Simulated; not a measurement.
This script drives the Python package of the program (0.2.0).

Script `dfpt.py`:
```python
'''Zone-centre and zone-boundary phonons of ScBi by linear response.'''

from pathlib import Path
import warnings

import dft
import numpy as np

warnings.simplefilter('ignore', dft.DeckWarning)

vectors = np.array([
    [0.0, 3.01209732, 3.01209732],
    [3.01209732, 0.0, 3.01209732],
    [3.01209732, 3.01209732, 0.0],
])
scbi = (
    dft.Lattice.of(vectors)
    .atom('Sc', (0.5, 0.5, 0.5))
    .atom('Bi', (0.0, 0.0, 0.0))
)

calc = (
    scbi.calculation()
    .occupations(dft.OccupationsMethod.FERMI_DIRAC, width=0.1)
    .pseudopotentials('paw')
    .basis(420)
    .scf(tolerance=1e-09)
    .functional('PBEsol')
    .kpoints(10, 10, 10)
    .phonons('dfpt', points=[(0, 0, 0), (0, 0, 0.5)])
)
outcome = calc.run(runs_dir='runs')
ph = outcome.phonons

for q in ph.qpoints:
    print('q =', np.round(q.q_frac, 3), '1/cm:', ' '.join(f'{w:.1f}' for w in q.omega_inv_cm))
```

It is started by `python dfpt.py`. How long does it take on 1 thread of Arm Neoverse V2 (shared host), and how much memory does it need?

It took about 89 s, with a peak of 1.1 GiB, for 1 run of the engine.

```console
$ python dfpt.py
RunWarning: eigensolver did not converge (k=1): 1 band(s) unlocked after 20 sweeps at ethr=1.00e-12 eV (lowest unlocked band 20, counted from 0; max residual 9.88e-5 eV among the unlocked bands, 9.88e-5 eV over every band); it also stands for any lines of this kind, at other spin channels or k-points, that are folded [...]
q = [0. 0. 0.] 1/cm: -0.0 0.0 0.0 179.8 179.8 179.8
q = [0.  0.  0.5] 1/cm: 83.8 83.8 99.3 144.3 144.3 209.5
```
(Warnings from the package without file and line, shortened.)

Spin is left out of this run. The cell isn't relaxed first, so the values belong to this volume. Spin-orbit coupling, which matters for elements this heavy, is left out. This cell is a computed structure, which may not be the phase found in nature. The structure is taken as given; imaginary modes can come from an unrelaxed or unstable start. Phonons of metals also depend on mesh and smearing. The script silences the warnings on its input, which a real study should read.
